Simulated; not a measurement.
# Al2Ru: a stacking-fault curve

This session takes Al2Ru and sets out to slide the crystal rigidly across a (0 0 1) plane.

Method: DFT PBEsol, scalar-relativistic, plane waves, PAW.

3 further runs of the same task are left out: 3 set aside as unsound or not needed. Runs told in other sessions of the task aren't counted.

### 1 The starting structure

Symmetry: I4/mmm, No. 139, tetragonal system. The conventional cell has a = 3.121 Å, b = 3.121 Å, c = 8.423 Å, α = 90.00°, β = 90.00°, γ = 90.00°. Al (site symmetry 4mm) has 5 Ru at 2.58 to 2.87 Å and 5 Al at 2.68 to 2.69 Å in its first shell of neighbours. Ru (site symmetry 4/mmm) has 10 Al at 2.58 to 2.87 Å in its first shell of neighbours.

As a file:

```
CELL_PARAMETERS angstrom
-3.12136 0.00000 0.00000
0.00000 -3.12136 0.00000
0.00000 0.00000 16.84621
ATOMIC_POSITIONS crystal
Al 0.50000 0.50000 0.57954
Al 0.00000 0.00000 0.32954
Al 0.50000 0.50000 0.07954
Al 0.00000 0.00000 0.82954
Al 0.00000 0.00000 0.17046
Al 0.50000 0.50000 0.92046
Al 0.00000 0.00000 0.67046
Al 0.50000 0.50000 0.42046
Ru 0.00000 0.00000 0.50000
Ru 0.50000 0.50000 0.25000
Ru 0.00000 0.00000 0.00000
Ru 0.50000 0.50000 0.75000
```

It goes back to an entry of the Materials Project, which need not be the stable form.

It is built from the cell relaxed beforehand with the same method (13.68 Å³/atom).

### 2 The reference cell

The cell is repeated 4 times, 12 atoms in all. The reference gives a free energy of -27470.2968 eV, pressure 0.00 GPa, largest force 0.003 eV/Å and gap on the mesh none (metal). It was computed beforehand with the settings of the runs below.

### 3 Next: a stacking-fault curve

The cut lies on the cell's a–b face, a (0 0 1) plane of area 9.74 Å², between layers 1.34 Å apart (Al below, Ru above); the cell is 16.8 Å thick. Vector c is tilted by f times 1·a + 0·b (length 3.121 Å) with the atoms' Cartesian places fixed: one unrelaxed fault per cell.

### 4 f = 0.200

Contents of input.yaml:

```yaml
crystal:
  lattice:
    - [-3.121357764, 0.0, 0.0]
    - [0.0, -3.121357764, 0.0]
    - [-0.6242715528, 0.0, 16.8462082954]
  atoms:
    - { symbol: Al, position: [0.4261423918, 0.5, 0.3692880412] }
    - { symbol: Al, position: [0.9761423918, 1.0, 0.1192880412] }
    - { symbol: Al, position: [0.3261423918, 0.5, 0.8692880412] }
    - { symbol: Al, position: [0.8761423918, 1.0, 0.6192880412] }
    - { symbol: Al, position: [-0.1920423918, 0.0, 0.9602119588] }
    - { symbol: Al, position: [0.3579576082, 0.5, 0.7102119588] }
    - { symbol: Al, position: [-0.0920423918, 0.0, 0.4602119588] }
    - { symbol: Al, position: [0.4579576082, 0.5, 0.2102119588] }
    - { symbol: Ru, position: [-0.05795, 0.0, 0.28975] }
    - { symbol: Ru, position: [0.49205, 0.5, 0.03975] }
    - { symbol: Ru, position: [-0.15795, 0.0, 0.78975] }
    - { symbol: Ru, position: [0.39205, 0.5, 0.53975] }
basis:
  ecutwfc: 420
kpoints:
  mp_grid: { grid: [15, 15, 3] }
hamiltonian:
  xc: pbesol
scf:
  occupations: { method: gaussian, width: 0.15 }
output:
  forces: true
  stress: true
  eigenvalues: true
```

Command:

```sh
$ dft run input.yaml --threads 2 --pin off --max-ram 5120MiB --backend cpu --events-out ev --progress --plain --runs-dir out
```

### 5 Point f = 0.400

Contents of input.yaml:

```yaml
crystal:
  lattice:
    - [-3.121357764, 0.0, 0.0]
    - [0.0, -3.121357764, 0.0]
    - [-1.2485431056, 0.0, 16.8462082954]
  atoms:
    - { symbol: Al, position: [0.3522847835, 0.5, 0.3692880412] }
    - { symbol: Al, position: [0.9522847835, 1.0, 0.1192880412] }
    - { symbol: Al, position: [0.1522847835, 0.5, 0.8692880412] }
    - { symbol: Al, position: [0.7522847835, 1.0, 0.6192880412] }
    - { symbol: Al, position: [-0.3840847835, 0.0, 0.9602119588] }
    - { symbol: Al, position: [0.2159152165, 0.5, 0.7102119588] }
    - { symbol: Al, position: [-0.1840847835, 0.0, 0.4602119588] }
    - { symbol: Al, position: [0.4159152165, 0.5, 0.2102119588] }
    - { symbol: Ru, position: [-0.1159, 0.0, 0.28975] }
    - { symbol: Ru, position: [0.4841, 0.5, 0.03975] }
    - { symbol: Ru, position: [-0.3159, 0.0, 0.78975] }
    - { symbol: Ru, position: [0.2841, 0.5, 0.53975] }
basis:
  ecutwfc: 420
kpoints:
  mp_grid: { grid: [15, 15, 3] }
hamiltonian:
  xc: pbesol
scf:
  occupations: { method: gaussian, width: 0.15 }
output:
  forces: true
  stress: true
  eigenvalues: true
```

### 6 At f = 0.100

Contents of input.yaml:

```yaml
crystal:
  lattice:
    - [-3.121357764, 0.0, 0.0]
    - [0.0, -3.121357764, 0.0]
    - [-0.3121357764, 0.0, 16.8462082954]
  atoms:
    - { symbol: Al, position: [0.4630711959, 0.5, 0.3692880412] }
    - { symbol: Al, position: [0.9880711959, 1.0, 0.1192880412] }
    - { symbol: Al, position: [0.4130711959, 0.5, 0.8692880412] }
    - { symbol: Al, position: [0.9380711959, 1.0, 0.6192880412] }
    - { symbol: Al, position: [-0.0960211959, 0.0, 0.9602119588] }
    - { symbol: Al, position: [0.4289788041, 0.5, 0.7102119588] }
    - { symbol: Al, position: [-0.0460211959, 0.0, 0.4602119588] }
    - { symbol: Al, position: [0.4789788041, 0.5, 0.2102119588] }
    - { symbol: Ru, position: [-0.028975, 0.0, 0.28975] }
    - { symbol: Ru, position: [0.496025, 0.5, 0.03975] }
    - { symbol: Ru, position: [-0.078975, 0.0, 0.78975] }
    - { symbol: Ru, position: [0.446025, 0.5, 0.53975] }
basis:
  ecutwfc: 420
kpoints:
  mp_grid: { grid: [15, 15, 3] }
hamiltonian:
  xc: pbesol
scf:
  occupations: { method: gaussian, width: 0.15 }
output:
  forces: true
  stress: true
  eigenvalues: true
```

### 7 Point f = 0.300

Contents of input.yaml:

```yaml
crystal:
  lattice:
    - [-3.121357764, 0.0, 0.0]
    - [0.0, -3.121357764, 0.0]
    - [-0.9364073292, 0.0, 16.8462082954]
  atoms:
    - { symbol: Al, position: [0.3892135876, 0.5, 0.3692880412] }
    - { symbol: Al, position: [0.9642135876, 1.0, 0.1192880412] }
    - { symbol: Al, position: [0.2392135876, 0.5, 0.8692880412] }
    - { symbol: Al, position: [0.8142135876, 1.0, 0.6192880412] }
    - { symbol: Al, position: [-0.2880635876, 0.0, 0.9602119588] }
    - { symbol: Al, position: [0.2869364124, 0.5, 0.7102119588] }
    - { symbol: Al, position: [-0.1380635876, 0.0, 0.4602119588] }
    - { symbol: Al, position: [0.4369364124, 0.5, 0.2102119588] }
    - { symbol: Ru, position: [-0.086925, 0.0, 0.28975] }
    - { symbol: Ru, position: [0.488075, 0.5, 0.03975] }
    - { symbol: Ru, position: [-0.236925, 0.0, 0.78975] }
    - { symbol: Ru, position: [0.338075, 0.5, 0.53975] }
basis:
  ecutwfc: 420
kpoints:
  mp_grid: { grid: [15, 15, 3] }
hamiltonian:
  xc: pbesol
scf:
  occupations: { method: gaussian, width: 0.15 }
output:
  forces: true
  stress: true
  eigenvalues: true
```

### 8 Point f = 0.500

Contents of input.yaml:

```yaml
crystal:
  lattice:
    - [-3.121357764, 0.0, 0.0]
    - [0.0, -3.121357764, 0.0]
    - [-1.560678882, 0.0, 16.8462082954]
  atoms:
    - { symbol: Al, position: [0.3153559794, 0.5, 0.3692880412] }
    - { symbol: Al, position: [0.9403559794, 1.0, 0.1192880412] }
    - { symbol: Al, position: [0.0653559794, 0.5, 0.8692880412] }
    - { symbol: Al, position: [0.6903559794, 1.0, 0.6192880412] }
    - { symbol: Al, position: [-0.4801059794, 0.0, 0.9602119588] }
    - { symbol: Al, position: [0.1448940206, 0.5, 0.7102119588] }
    - { symbol: Al, position: [-0.2301059794, 0.0, 0.4602119588] }
    - { symbol: Al, position: [0.3948940206, 0.5, 0.2102119588] }
    - { symbol: Ru, position: [-0.144875, 0.0, 0.28975] }
    - { symbol: Ru, position: [0.480125, 0.5, 0.03975] }
    - { symbol: Ru, position: [-0.394875, 0.0, 0.78975] }
    - { symbol: Ru, position: [0.230125, 0.5, 0.53975] }
basis:
  ecutwfc: 420
kpoints:
  mp_grid: { grid: [15, 15, 3] }
hamiltonian:
  xc: pbesol
scf:
  occupations: { method: gaussian, width: 0.15 }
output:
  forces: true
  stress: true
  eigenvalues: true
```

(Steps that only read results are left out.)

Q: Predict the outcome of this session. Wanted: largest shear traction sampled.

**Answer**, as computed:

| quantity | value |
| --- | --- |
| highest fault energy sampled | 5575 mJ/m² at f = 0.500 |
| largest shear traction sampled | 56.8 GPa |

What this shows: Of the points run, the one at f = 0.500 is highest, 5575 mJ/m². The values are for rigid blocks: relaxation normal to the plane would bring them down.

Run times: 6 of the runs behind this (PBEsol single point; inputs of 12 atoms) needed 14 to 60 s of wall time each (median 53 s), on 2 threads of Intel Xeon Platinum 8488C (Sapphire Rapids). The hosts were shared, and the program was a development build.
